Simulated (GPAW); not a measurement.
Nb3Sn: relaxation of cell and atoms with PBEsol+D3

Crystal: Nb3Sn.

```
CELL_PARAMETERS angstrom
5.28210 0.00000 0.00000
0.00000 5.28210 0.00000
0.00000 0.00000 5.28210
ATOMIC_POSITIONS crystal
Sn 0.50000 0.50000 0.50000
Sn 0.00000 0.00000 0.00000
Nb 0.00000 0.50000 0.25000
Nb 0.00000 0.50000 0.75000
Nb 0.50000 0.25000 0.00000
Nb 0.75000 0.00000 0.50000
Nb 0.50000 0.75000 0.00000
Nb 0.25000 0.00000 0.50000
```

- Program: GPAW 26.7.0
- Task: relaxation of cell and atoms
- Functional: PBEsol
- Dispersion: D3
- Potentials or basis: PAW data sets generated in the run's folder for this functional
- Cutoff: 600 eV
- Basis: pw
- k mesh: 4 × 4 × 4
- Occupations: fermi-dirac, width 0.05 eV
- Spin: no spin polarisation
- Maxiter: 150
- Optimizer: BFGS
- Fmax: 0.02 eV/Å
- Max steps: 60
- Convergence: density=1e-05 forces=0.0001

| Quantity | Value |
| --- | --- |
| Relaxed volume | 17.55 Å³/atom |
| Relaxed cell | a = 5.198 Å, b = 5.198 Å, c = 5.198 Å, α = 90.00°, β = 90.00°, γ = 90.00° |
| Space group after relaxing (to 0.05 Å) | Pm-3n (No. 223) |
| Energy gained by relaxing | 23.3 meV/atom |
| Ionic steps | 4 |
| Pressure after relaxing | 0.0 GPa |
| Band gap on the k mesh | none (metal or under the smearing width) |
| Dispersion energy per atom | -0.410 eV |

Step by step:
```csv
step,energy change (eV),largest force (eV/Å),pressure (GPa),volume (Å³)
1,0.0000,0.0000,-8.11,147.37
2,-0.0357,0.0000,-7.35,146.64
3,-0.1863,0.0000,0.47,140.04
4,-0.1866,0.0000,-0.02,140.41
```

Final structure:
```xyz
8
Lattice="5.1976 0.0000 0.0000 0.0000 5.1976 0.0000 0.0000 0.0000 5.1976" Properties=species:S:1:pos:R:3 pbc="T T T"
Sn    2.5988    2.5988    2.5988
Sn    0.0000    0.0000    0.0000
Nb    0.0000    2.5988    1.2994
Nb    0.0000    2.5988    3.8982
Nb    2.5988    1.2994    0.0000
Nb    3.8982    0.0000    2.5988
Nb    2.5988    3.8982    0.0000
Nb    1.2994    0.0000    2.5988
```

Levels at points of the mesh, in eV from the Fermi level:
| k point | band 50 | band 51 | band 52 | band 53 | band 54 | band 55 | band 56 | band 57 | band 58 | band 59 |
| --- | --- | --- | --- | --- | --- | --- | --- | --- | --- | --- |
| (0.00, 0.00, 0.00) | -0.60 | -0.60 | -0.60 | -0.09 | -0.09 | 2.48 | 2.48 | 2.48 | 2.75 | 3.69 |
| (0.50, 0.00, 0.00) | -1.13 | -0.94 | -0.94 | -0.37 | -0.37 | 1.60 | 1.60 | 2.26 | 2.26 | 2.84 |
| (0.50, 0.50, 0.00) | 0.08 | 0.10 | 0.10 | 0.23 | 0.57 | 0.66 | 0.66 | 0.76 | 0.86 | 1.22 |
| (0.50, 0.50, 0.50) | -0.04 | -0.04 | -0.04 | 0.13 | 0.13 | 0.13 | 0.13 | 0.13 | 0.13 | 2.62 |

It took 5.4 min on 1 thread of Arm Neoverse V2, on a shared host, peak memory 0.39 GiB.

Caveat: the real-space grid changes only in steps as the cell moves; pairwise dispersion overbinds metals, which lowers pressure and volume.
